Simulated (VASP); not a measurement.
Set up this calculation in VASP 6.6.1, as the native input.

| Quantity | Value |
| --- | --- |
| Task | single point |
| Functional | PBE |
| Potentials or basis | VASP PAW PBE potentials, release 64 (Sn_d, Sr_sv, O) |
| Cutoff | 520 eV |
| k mesh | 5 × 5 × 5 |
| Occupations | gaussian, width 0.015 eV |
| Spin | no spin polarisation |
| Further INCAR settings | ALGO = Normal; EDIFF = 1e-06; NBANDS = 33 |

The structure of Sr3SnO lies in POSCAR:

```
Sr3SnO
1.0
    5.1200000000      0.0000000000      0.0000000000
    0.0000000000      5.1200000000      0.0000000000
    0.0000000000      0.0000000000      5.1200000000
Sn Sr O
1 3 1
Direct
    0.0000000000      0.0000000000      0.0000000000
    0.5000000000      0.5000000000      0.0000000000
    0.5000000000      0.0000000000      0.5000000000
    0.0000000000      0.5000000000      0.5000000000
    0.5000000000      0.5000000000      0.5000000000
```

The input as run:

INCAR

```
SYSTEM = Sr3SnO
ALGO = Normal ; EDIFF = 1E-6
ENCUT = 520 ; GGA = PE
ISIF = 2 ; ISMEAR = 0
LASPH = .True. ; LCHARG = .True.
LELF = .True. ; LREAL = .False.
LVHAR = .True. ; LWAVE = .False.
NBANDS = 33 ; NELM = 60
PREC = Accurate ; SIGMA = 0.015
```

KPOINTS

```
k-points
0
Gamma
  5 5 5
  0 0 0
```

Potentials or basis: VASP PAW PBE potentials, release 64 (Sn_d, Sr_sv, O).

Launch:

```console
$ cat potpaw_PBE.64/Sn_d/POTCAR potpaw_PBE.64/Sr_sv/POTCAR potpaw_PBE.64/O/POTCAR > POTCAR
$ mpirun -np 1 vasp_std > vasp.out
```

It gave:

```
Pressure               : 1.6 GPa
Band gap on the k mesh : none (metal or under the smearing width)
```

It took 47 s on 1 thread of Intel(R) Xeon(R) Platinum 8488C (Sapphire Rapids) (shared host), peak memory 0.25 GiB.
